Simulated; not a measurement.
# La3In (Pm-3m): reference runs

Reference runs on La3In: the cell as given and a disturbed copy, then over a range of volumes.

Everything below comes from runs of the program. Logs are shortened: lines on timing, memory, paths and dates and some standing lists are left out, and cuts for length are marked.

### 1 The crystal as given

Symmetry: Pm-3m, No. 221, cubic system. The conventional cell has a = 5.110 Å, b = 5.110 Å, c = 5.110 Å, α = 90.00°, β = 90.00°, γ = 90.00°. La (site symmetry 4/mmm) has 8 La at 3.61 Å and 4 In at 3.61 Å as nearest neighbours. Around In (site symmetry m-3m) lie 12 La at 3.61 Å.

### 2 Single point, PBE

input.yaml reads:

```yaml
crystal:
  lattice:
    - [5.11, 0.0, 0.0]
    - [0.0, 5.11, 0.0]
    - [0.0, 0.0, 5.11]
  atoms:
    - { symbol: La, position: [0.5, 0.5, 0.0] }
    - { symbol: La, position: [0.5, 0.0, 0.5] }
    - { symbol: La, position: [0.0, 0.5, 0.5] }
    - { symbol: In, position: [0.0, 0.0, 0.0] }
hamiltonian:
  xc: pbe
  pseudopotentials: { kind: paw }
kpoints:
  mp_grid: { grid: [5, 5, 5] }
scf:
  occupations: { method: fermi_dirac, width: 0.05 }
output:
  forces: true
  stress: true
  eigenvalues: true
```

Potentials or basis: built-in PAW.

Command:

```
> dft run input.yaml --threads 2 --pin off --max-ram 5120MiB --backend cpu --events-out ev --progress --plain --runs-dir out
```

Standard output:

```text
Warning: RAYON_NUM_THREADS=2 ignored (pool sized by the plan → 2); use --threads N
Engine: dft, aarch64-unknown-linux-gnu
Pseudopotentials: kind: paw
Pseudopotential: La, paw, valence charge 11, recommended cutoff 420 eV (normal), La.paw
Pseudopotential: In, paw, valence charge 13, recommended cutoff 420 eV (normal), In.paw
Functional definition: PBE
  parameter kappa = 0.804
  parameter beta = 0.06672455060314922
  exchange = pbe_x(kappa = kappa, mu = beta*pi^2/3)
  correlation = pbe_c(beta = beta)
Crystal: 4 atoms, lattice volume = 133.433 Å³
Basis set: ecut = 420 eV, 2553 PW (Γ), exchange–correlation on 72×72×72 points (8 copies of the dense FFT grid, shifted against one another)
Bands: 28, of which v1, the nominal top of the filled ones, is band 23 counted from 1 (22 counted from 0)
Symmetry: 48 space group operations
Space group: Pm-3m (ITA 221), of the structure as read, at distance tolerance 5.1e-5 Å
k-points: 10 of 125
Non-local potential: La, projectors of the file, l = 0: 3, l = 1: 2, l = 2: 2, l = 3: 3
Non-local potential: In, projectors of the file, l = 0: 2, l = 1: 2, l = 2: 2, l = 3: 2
PAW form: soft (Blöchl's): semilocal exchange-correlation on the pseudo side does not see the compensation charge
PAW one-centre angular grid: La, 590 points (default); XC on 64 Gauss nodes
PAW one-centre angular grid: In, 590 points (default); XC on 64 Gauss nodes
Initial density: superposition of atomic densities (neutral atoms: chi_scale 0, normalization atom), corrected by the library's trained network
Initial wavefunctions: pseudopotential atomic-orbital guess
Functional: x = pbe(κ = 0.804, μ = 0.2195149727645171), c = pbe(β = 0.06672455060314922)
SCF iter   1: F=—  HF=-24349.384650 eV  |F-HF|=—  |Δ(HF+E_count)|=         —  Δρ=4.81e-3  dr2=7.51e-2  ethr=1.77e-3  ⟨swp⟩=5.5  Hψ=1272  notcnv=0
preconditioner: auto → Resta (q_TF=auto, 2.285 Å⁻¹)  ε∞=3.8  [insulator: Δε(μ)=0.179 eV  Ē_g=12.180 eV  σ=0.050 eV  W_gap=0.60  n_scr=26 (ndim 8)  ℏωp=20.3 eV  f_vac=0.000  D(μ)=4.99/eV (n_scr^D=32)  ε∞_Penn≈3.8]
SCF iter   2: F=—  HF=-24349.369310 eV  |F-HF|=—  |Δ(HF+E_count)|=   1.53e-2  Δρ=2.61e-3  dr2=1.81e-2  ethr=1.63e-4  ⟨swp⟩=2.9  Hψ=436  notcnv=0
SCF iter   3: F=—  HF=-24349.366227 eV  |F-HF|=—  |Δ(HF+E_count)|=   3.08e-3  Δρ=5.91e-4  dr2=7.33e-4  ethr=3.93e-5  ⟨swp⟩=2.3  Hψ=459  notcnv=0
SCF iter   4: F=—  HF=-24349.366147 eV  |F-HF|=—  |Δ(HF+E_count)|=   8.00e-5  Δρ=1.11e-4  dr2=2.13e-5  ethr=1.59e-6  ⟨swp⟩=2.0  Hψ=406  notcnv=0
SCF iter   5: F=—  HF=-24349.366240 eV  |F-HF|=—  |Δ(HF+E_count)|=   9.28e-5  Δρ=3.56e-5  dr2=8.99e-7  ethr=4.62e-8  ⟨swp⟩=2.0  Hψ=438  notcnv=0
SCF iter   6: F=—  HF=-24349.366241 eV  |F-HF|=—  |Δ(HF+E_count)|=   4.49e-7  Δρ=1.09e-5  dr2=1.49e-7  ethr=2.17e-10  ⟨swp⟩=9.1  Hψ=1508  notcnv=0
SCF iter   7: F=-24349.366241 eV  HF=-24349.366241 eV  |F-HF|=1.66e-9  |Δ(HF+E_count)|=   4.30e-8  Δρ=1.63e-6  dr2=5.75e-9  ethr=2.17e-10  ⟨swp⟩=4.2  Hψ=910  notcnv=0
SCF 1 converged in 7 iterations: F = -24349.366241 eV  dr2 = 5.75e-9
SCF converged after 7 iterations
Free energy (F): -24349.366241 eV
Harris-Foulkes:  -24349.366241 eV  (|F-HF|=1.66e-9)
Internal energy: -24349.320056 eV  (E = F + TS)
E sigma→0 (E₀):  -24349.343148 eV
Entropy (-TS):   -0.046185 eV (-11.546 meV/atom)
Fermi energy:    11.162238 eV
--- Per-component energies (eV) ---
  E_band       = -136.755279
  E_kinetic    = 821.898766
  E_local      = -2142.226592  (includes V_loc(G=0)·N_el)
  E_nonlocal   = 649.717503
  E_hartree    = 783.589083
  E_xc         = -634.058717
  E_vxc        = -543.058563  (∫ρ·V_xc dr)
  E_paw        = -20401.411414  (= ΣΔE_a)
  E_vpaw       = -490.263429  (= ΣTr[D̂ρ^β])
  E_aug_tail   = 0.000024  (compensation charges beyond the density's cutoff)
  E_ewald      = -3426.828709
  E_smearing   = -0.046185  (= −TS)
  E_closure    = 0.000000  (closes the sum)
  Σ components = -24349.366241   (vs F -24349.366241, Δ=0.00e0)
--- Forces (eV/Å), atoms counted from 1 ---
  atom   1  La    -0.00000000    -0.00000000    -0.00000000
  atom   2  La    -0.00000000    -0.00000000     0.00000000
  atom   3  La     0.00000000    -0.00000000    -0.00000000
  atom   4  In    -0.00000000     0.00000000     0.00000000
  max |Σ_I F_I| component: 5.52e-30 eV/Å
--- Stress (GPa, compression-positive) ---
       -0.690012       0.000000       0.000000
        0.000000      -0.690012       0.000000
        0.000000       0.000000      -0.690012
  P = ⅓ Tr σ = -0.6900 GPa (-6.900 kbar)
--- Band table (eV; the first three rows and the last of 10) ---
  k-point 0: bands = ["-21.7427", "-21.4514", "-21.4514", "-5.9499", "-5.9499", "-5.9499", "-5.1566", "-5.1566", "-5.1566", "-4.7353", "-4.7353", "-4.7353", "-2.6211", "-2.6211", "-2.6211", "-2.6128", "-2.6128", "5.3473", "8.5805", "10.2698", "10.2698", "10.3293", "10.3293", "10.3293", "11.9069", "11.9069", "11.9069", "12.5178"]
  k-point 1: bands = ["-21.7188", "-21.4763", "-21.4510", "-5.8910", "-5.8910", "-5.8582", "-5.1886", "-5.1886", "-5.1764", "-4.8801", "-4.7833", "-4.7833", "-2.6209", "-2.6102", "-2.6102", "-2.6093", "-2.6040", "5.6274", "8.9280", "9.8653", "10.4169", "10.4189", "10.4189", "10.6338", "11.7840", "11.8457", "11.8457", "12.4117"]
  k-point 2: bands = ["-21.6627", "-21.5338", "-21.4503", "-5.7666", "-5.7666", "-5.6018", "-5.2750", "-5.2750", "-5.2200", "-5.2079", "-4.8552", "-4.8552", "-2.6206", "-2.6037", "-2.5928", "-2.5928", "-2.5903", "6.2314", "8.8550", "9.7658", "10.4370", "10.4370", "10.5899", "11.4843", "12.1422", "12.1422", "12.1882", "12.2050"]
  k-point 9: bands = ["-21.5658", "-21.5377", "-21.5377", "-6.2973", "-5.8121", "-5.7983", "-5.7983", "-4.8768", "-4.8768", "-4.7843", "-4.7616", "-4.7616", "-2.6153", "-2.6146", "-2.6146", "-2.5970", "-2.5970", "6.0123", "9.7512", "10.2789", "10.2789", "10.9091", "11.2279", "11.2279", "12.1947", "12.1947", "12.2607", "12.5826"]
```

Wall time 1.4 s (2 threads of Arm Neoverse V2, shared host); peak memory 0.4 GiB.

Results:

| Quantity | Value |
| --- | --- |
| Free energy | -24349.3662 eV |
| Pressure | -0.7 GPa |
| Band gap on the k mesh | none (metal or under the smearing width) |

Levels at points of the mesh, in eV from the Fermi level:
```tsv
k point	band 21	band 22	band 23	band 24	band 25	band 26
(0.00, 0.00, 0.00)	-0.89	-0.83	-0.83	-0.83	0.74	0.74
```

### 3 Single point, PBE (atoms moved at random, drawn with an rms of 0.05 Å)

input.yaml reads:

```yaml
crystal:
  lattice:
    - [5.11, 0.0, 0.0]
    - [0.0, 5.11, 0.0]
    - [0.0, 0.0, 5.11]
  atoms:
    - { symbol: La, position: [0.493298, 0.489525, -0.003268] }
    - { symbol: La, position: [0.506707, 0.006967, 0.490048] }
    - { symbol: La, position: [0.005477, 0.496088, 0.50516] }
    - { symbol: In, position: [-0.004495, -0.008571, 0.006729] }
hamiltonian:
  xc: pbe
  pseudopotentials: { kind: paw }
kpoints:
  mp_grid: { grid: [5, 5, 5] }
scf:
  occupations: { method: fermi_dirac, width: 0.05 }
output:
  forces: true
  stress: true
  eigenvalues: true
```

Potentials or basis: built-in PAW.

Command:

```
> dft run input.yaml --threads 2 --pin off --max-ram 5120MiB --backend cpu --events-out ev --progress --plain --runs-dir out
```

Run time: 10 s. Hardware: 2 threads of Arm Neoverse V2, shared host; peak memory 0.47 GiB.

Results (log left out):

- Free energy: -24349.3503 eV
- Pressure: -0.7 GPa
- Largest force: 0.258 eV/Å
- Band gap on the k mesh: none (metal or under the smearing width)

Forces on the atoms (eV/Å):
```
La   0.047  0.111  0.039
La  -0.006 -0.251  0.061
La  -0.108  0.088  0.006
In   0.067  0.052 -0.106
```

Stress tensor (GPa, compression positive):
```
-0.68 -0.01 -0.06
-0.01 -0.76  0.01
-0.06  0.01 -0.67
```

Levels at points of the mesh, in eV from the Fermi level:
```csv
k point,band 21,band 22,band 23,band 24,band 25,band 26
"(0.00, 0.00, 0.00)",-0.89,-0.84,-0.83,-0.82,0.74,0.75
```

### 4 Single point, PBE, 31.36 Å³/atom (volume scaled by 0.94)

input.yaml reads:

```yaml
crystal:
  lattice:
    - [5.0056850155, 0.0, 0.0]
    - [0.0, 5.0056850155, 0.0]
    - [0.0, 0.0, 5.0056850155]
  atoms:
    - { symbol: La, position: [0.5, 0.5, 0.0] }
    - { symbol: La, position: [0.5, 0.0, 0.5] }
    - { symbol: La, position: [0.0, 0.5, 0.5] }
    - { symbol: In, position: [0.0, 0.0, 0.0] }
hamiltonian:
  xc: pbe
  pseudopotentials: { kind: paw }
kpoints:
  mp_grid: { grid: [5, 5, 5] }
scf:
  occupations: { method: fermi_dirac, width: 0.05 }
output:
  forces: true
  stress: true
  eigenvalues: true
```

Command:

```
> dft run input.yaml --threads 2 --pin off --max-ram 5120MiB --backend cpu --events-out ev --progress --plain --runs-dir out
```

It took 1.2 s on 2 threads of Arm Neoverse V2, shared host; peak memory 0.4 GiB.

It converged, with:

| Quantity | Value |
| --- | --- |
| Free energy | -24349.3410 eV |
| Pressure | 1.8 GPa |
| Band gap on the k mesh | none (metal or under the smearing width) |

### 5 Single point, PBE, 32.02 Å³/atom (volume scaled by 0.96)

input.yaml: that of step 4 with these lines changed.

```diff
@@ -2,5 +2,5 @@
   lattice:
-    - [5.0056850155, 0.0, 0.0]
-    - [0.0, 5.0056850155, 0.0]
-    - [0.0, 0.0, 5.0056850155]
+    - [5.0409374799, 0.0, 0.0]
+    - [0.0, 5.0409374799, 0.0]
+    - [0.0, 0.0, 5.0409374799]
   atoms:
```

Command:

```
> dft run input.yaml --threads 2 --pin off --max-ram 5120MiB --backend cpu --events-out ev --progress --plain --runs-dir out
```

Run time: 1.2 s. Hardware: 2 threads of Arm Neoverse V2, shared host; peak memory 0.4 GiB.

Results (log left out):

* Free energy: -24349.3636 eV
* Pressure: 0.9 GPa
* Band gap on the k mesh: none (metal or under the smearing width)

### 6 Single point, PBE, 32.69 Å³/atom (volume scaled by 0.98)

input.yaml: that of step 5 with these lines changed.

```diff
@@ -2,5 +2,5 @@
   lattice:
-    - [5.0409374799, 0.0, 0.0]
-    - [0.0, 5.0409374799, 0.0]
-    - [0.0, 0.0, 5.0409374799]
+    - [5.0757036646, 0.0, 0.0]
+    - [0.0, 5.0757036646, 0.0]
+    - [0.0, 0.0, 5.0757036646]
   atoms:
```

Potentials or basis: built-in PAW.

Command:

```
> dft run input.yaml --threads 2 --pin off --max-ram 5120MiB --backend cpu --events-out ev --progress --plain --runs-dir out
```

Wall time 1.3 s (2 threads of Arm Neoverse V2, shared host); peak memory 0.4 GiB.

Results (log left out):

```yaml
Free_energy: -24349.3715 eV
Pressure: 0.1 GPa
Band_gap_on_the_k_mesh: none (metal or under the smearing width)
```

### 7 Single point, PBE, 33.36 Å³/atom

input.yaml: that of step 6 with these lines changed.

```diff
@@ -2,5 +2,5 @@
   lattice:
-    - [5.0757036646, 0.0, 0.0]
-    - [0.0, 5.0757036646, 0.0]
-    - [0.0, 0.0, 5.0757036646]
+    - [5.11, 0.0, 0.0]
+    - [0.0, 5.11, 0.0]
+    - [0.0, 0.0, 5.11]
   atoms:
```

Command:

```
> dft run input.yaml --threads 2 --pin off --max-ram 5120MiB --backend cpu --events-out ev --progress --plain --runs-dir out
```

It took 1.4 s on 2 threads of Arm Neoverse V2, shared host; peak memory 0.41 GiB.

Results (log left out):

* Free energy: -24349.3662 eV
* Pressure: -0.7 GPa
* Band gap on the k mesh: none (metal or under the smearing width)

### 8 Single point, PBE, 34.03 Å³/atom (volume scaled by 1.02)

input.yaml: that of step 7 with these lines changed.

```diff
@@ -2,5 +2,5 @@
   lattice:
-    - [5.11, 0.0, 0.0]
-    - [0.0, 5.11, 0.0]
-    - [0.0, 0.0, 5.11]
+    - [5.1438420459, 0.0, 0.0]
+    - [0.0, 5.1438420459, 0.0]
+    - [0.0, 0.0, 5.1438420459]
   atoms:
@@ -21 +21,5 @@
   eigenvalues: true
+  write_density: true
+  write_potential: true
+  elf: true
+  volumetric_format: npy
```

Command:

```
> dft run input.yaml --threads 2 --pin off --max-ram 5120MiB --backend cpu --events-out ev --progress --plain --runs-dir out
```

Run time: 1.8 s. Hardware: 2 threads of Arm Neoverse V2, shared host; peak memory 0.41 GiB.

Results (log left out):

```
Free energy            : -24349.3489 eV
Pressure               : -1.4 GPa
Band gap on the k mesh : none (metal or under the smearing width)
```

### 9 Single point, PBE, 34.69 Å³/atom (volume scaled by 1.04)

input.yaml: that of step 8 with these lines changed.

```diff
@@ -2,5 +2,5 @@
   lattice:
-    - [5.1438420459, 0.0, 0.0]
-    - [0.0, 5.1438420459, 0.0]
-    - [0.0, 0.0, 5.1438420459]
+    - [5.1772445535, 0.0, 0.0]
+    - [0.0, 5.1772445535, 0.0]
+    - [0.0, 0.0, 5.1772445535]
   atoms:
@@ -21,5 +21 @@
   eigenvalues: true
-  write_density: true
-  write_potential: true
-  elf: true
-  volumetric_format: npy
```

Potentials or basis: built-in PAW.

Command:

```
> dft run input.yaml --threads 2 --pin off --max-ram 5120MiB --backend cpu --events-out ev --progress --plain --runs-dir out
```

It took 1.2 s on 2 threads of Arm Neoverse V2, shared host; peak memory 0.41 GiB.

Results (log left out):

* Free energy: -24349.3208 eV
* Pressure: -2.0 GPa
* Band gap on the k mesh: none (metal or under the smearing width)

### 10 Single point, PBE, 35.36 Å³/atom (volume scaled by 1.06)

input.yaml: that of step 9 with these lines changed.

```diff
@@ -2,5 +2,5 @@
   lattice:
-    - [5.1772445535, 0.0, 0.0]
-    - [0.0, 5.1772445535, 0.0]
-    - [0.0, 0.0, 5.1772445535]
+    - [5.2102215226, 0.0, 0.0]
+    - [0.0, 5.2102215226, 0.0]
+    - [0.0, 0.0, 5.2102215226]
   atoms:
```

Command:

```
> dft run input.yaml --threads 2 --pin off --max-ram 5120MiB --backend cpu --events-out ev --progress --plain --runs-dir out
```

It took 1.3 s on 2 threads of Arm Neoverse V2, shared host; peak memory 0.41 GiB.

Results (log left out):

```yaml
Free_energy: -24349.2829 eV
Pressure: -2.6 GPa
Band_gap_on_the_k_mesh: none (metal or under the smearing width)
```

### 11 Equation of state, PBE

Potentials or basis: built-in PAW.

This step only gathers the single runs of the series.

What came out:

- Equilibrium volume: 32.75 Å³/atom
- Bulk modulus: 39 GPa
- Pressure derivative of the bulk modulus: 3.9

Energy against volume, from the lowest point:
```csv
volume (Å³/atom),energy (meV/atom)
31.357,7.65
32.024,1.99
32.691,0.00
33.358,1.32
34.025,5.65
34.693,12.68
35.360,22.17
```

The run has no spin-orbit coupling, so splittings on La are missing.

### 12 The runs side by side

```tsv
task	cell	gap on the mesh (eV)	pressure (GPa)
single point	as given	none	-0.7
single point	atoms moved at random, drawn with an rms of 0.05 Å	none	-0.7
equation of state	as given	-	-
```

Alike in all rows: level PBE; potentials or basis built-in PAW; no spin polarisation; k mesh 5 × 5 × 5; cutoff (eV) 420; smearing fermi-dirac 0.05 eV.

Absolute energies hang on the potentials; compare differences alone.
